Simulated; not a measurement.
# NMR crystallography of BaH2 with oxygen replacing H: given against relaxed positions

Start: a supercell of BaH2 (space group Pnma) built from a computed structure from the Materials Project (it need not be an observed phase), with all atoms left at the host's positions.

```
CELL_PARAMETERS angstrom
-6.84280 4.17829 7.89076
6.84280 -4.17829 7.89076
6.84280 4.17829 -7.89076
ATOMIC_POSITIONS crystal
Ba 0.31856 0.57382 0.50526
Ba 0.81856 0.07382 0.50526
Ba 0.81856 0.57382 0.00526
Ba 0.31856 0.07382 0.00526
Ba 0.68144 0.42618 0.49474
Ba 0.18144 0.92618 0.49474
Ba 0.18144 0.42618 0.99474
Ba 0.68144 0.92618 0.99474
Ba 0.18144 0.18670 0.25526
Ba 0.68144 0.68670 0.25526
Ba 0.68144 0.18670 0.75526
Ba 0.18144 0.68670 0.75526
Ba 0.81856 0.81330 0.74474
Ba 0.31856 0.31330 0.74474
Ba 0.31856 0.81330 0.24474
Ba 0.81856 0.31330 0.24474
H 0.46541 0.60449 0.38908
H 0.96541 0.10449 0.38908
H 0.96541 0.60449 0.88908
H 0.46541 0.10449 0.88908
H 0.53459 0.39551 0.61092
H 0.03459 0.89551 0.61092
H 0.03459 0.39551 0.11092
H 0.53459 0.89551 0.11092
H 0.53459 0.42367 0.13908
H 0.03459 0.92367 0.13908
H 0.03459 0.42367 0.63908
H 0.53459 0.92367 0.63908
H 0.46541 0.57633 0.86092
H 0.96541 0.07633 0.86092
H 0.96541 0.57633 0.36092
H 0.46541 0.07633 0.36092
O 0.83922 0.64167 0.55246
H 0.33922 0.14167 0.55246
H 0.33922 0.64167 0.05246
H 0.83922 0.14167 0.05246
H 0.16078 0.35833 0.44754
H 0.66078 0.85833 0.44754
H 0.66078 0.35833 0.94754
H 0.16078 0.85833 0.94754
H 0.66078 0.71324 0.80246
H 0.16078 0.21324 0.80246
H 0.16078 0.71324 0.30246
H 0.66078 0.21324 0.30246
H 0.33922 0.28676 0.19754
H 0.83922 0.78676 0.19754
H 0.83922 0.28676 0.69754
H 0.33922 0.78676 0.69754
```

Atom numbers follow the list; atoms alike are taken as one site, whose name carries the number of the first.

The numbers come from a DFT calculation (PBE, plane waves and PAW, scalar-relativistic, 420 eV cutoff, Γ-centred 3×3×3 k-points, Fermi–Dirac smearing 0.01 eV, cell charge -1).

The largest force at the start is 1.3 eV/Å. Relaxing the ions at fixed cell moves them by 0.153 Å at most (atom 24, H) and 0.071 Å rms.

```tsv
site	atom	moved (Å)	first shell before	first shell after	V_zz before (10²¹ V/m²)	η before
Ba2	2	0.042	9 H at 2.61–3.02 Å	9 H at 2.61–3.05 Å	5.48	0.92
Ba5	5	0.119	1 O at 2.61 Å, 8 H at 2.63–3.02 Å	1 O at 2.51 Å, 8 H at 2.69–3.06 Å	-11.47	0.44
Ba6	6	0.015	9 H at 2.61–3.02 Å	9 H at 2.61–2.99 Å	4.64	0.89
Ba7	7	0.023	9 H at 2.61–3.02 Å	9 H at 2.61–3.01 Å	5.15	0.83
Ba8	8	0.035	9 H at 2.61–3.02 Å	9 H at 2.63–3.02 Å	4.95	0.85
Ba10	10	0.136	8 H at 2.61–3.02 Å, 1 O at 2.63 Å	1 O at 2.49 Å, 4 H at 2.67–2.82 Å	-9.62	0.97
Ba13	13	0.121	8 H at 2.61–3.02 Å, 1 O at 2.65 Å	1 O at 2.52 Å, 8 H at 2.62–3.10 Å	-5.53	0.21
Ba15	15	0.039	9 H at 2.61–3.02 Å	9 H at 2.61–2.97 Å	5.40	0.70
Ba16	16	0.020	9 H at 2.61–3.02 Å	9 H at 2.60–2.99 Å	4.85	0.98
H24	24	0.153	5 Ba at 2.81–3.02 Å	5 Ba at 2.76–3.23 Å	-0.027	0.29
O	33	0.015	4 Ba at 2.61–2.65 Å	4 Ba at 2.49–2.52 Å	1.15	0.70
```

Task: What are V_zz and η after the relaxation?

Result: 

| site | atom | V_zz after | η after | change of V_zz |
| --- | --- | --- | --- | --- |
| Ba2 | 2 | 5.01 | 0.62 | -0.47 |
| Ba5 | 5 | -15.04 | 0.36 | -3.57 |
| Ba6 | 6 | 3.96 | 0.99 | -0.68 |
| Ba7 | 7 | -4.33 | 0.95 | – |
| Ba8 | 8 | -3.58 | 0.99 | – |
| Ba10 | 10 | -10.48 | 0.61 | -0.86 |
| Ba13 | 13 | -7.21 | 0.03 | -1.68 |
| Ba15 | 15 | -4.87 | 0.85 | – |
| Ba16 | 16 | 6.04 | 0.82 | +1.19 |
| H24 | 24 | -0.046 | 0.51 | -0.02 |
| O | 33 | 0.93 | 0.63 | -0.22 |

The largest change of V_zz along a kept axis is on Ba5, from -11.47 to -15.04. In per cent, |V_zz| changes by -15 to +31 on Ba, -19 on O (all sites that start above 0.5, bar those whose gradient vanishes or changes sign or whose main axis turns by over 40°). Where |V_zz| stays above 0.1 and the axes keep their order, η moves most on Ba10, from 0.97 to 0.61. On Ba15, Ba7, Ba8, H46, H26, H29 (not all in the table) the largest principal value lies along another axis in the second run, so the two V_zz can't be compared directly. The table leaves out 25 of the 36 sites, with |V_zz| up to 5.06; their tensors move by 0.69 at most along any direction. The statements above cover all sites. The host's own positions weren't relaxed first, so part of the change far from the defect can be the host's relaxation.

The defect repeats with the cell of 48 atoms, so it feels its images: sites between two images don't show the values beside a lone defect, and zeros or small values of η there can come from the images' arrangement. Ba and H carry a gradient in the pure host already, so the values there aren't the defect's effect alone. A uniform background compensates the cell's charge. Without spin–orbit coupling (the program notes it for Ba) the gradients can shift by some per cent, and by up to a factor of two, as the program warns.
Before: The neighbours have not yet relaxed around the defect (largest force 1.3 eV/Å), so a real crystal will differ.
After: The relaxation keeps the site symmetry m of the start, so the impurity can move only within its mirror plane; a start off the site could end lower.

Cost: of two timed runs behind this (inputs of 48 atoms), the shorter took 5.7 min of wall time and the longer 19 min, on one thread of Arm Neoverse V1. Launch command: `dft run input.yaml --threads 1 --pin off --max-ram 3072MiB --backend cpu --events-out ev --progress --plain --runs-dir out`. The machines were shared with other jobs. The program was a development build.
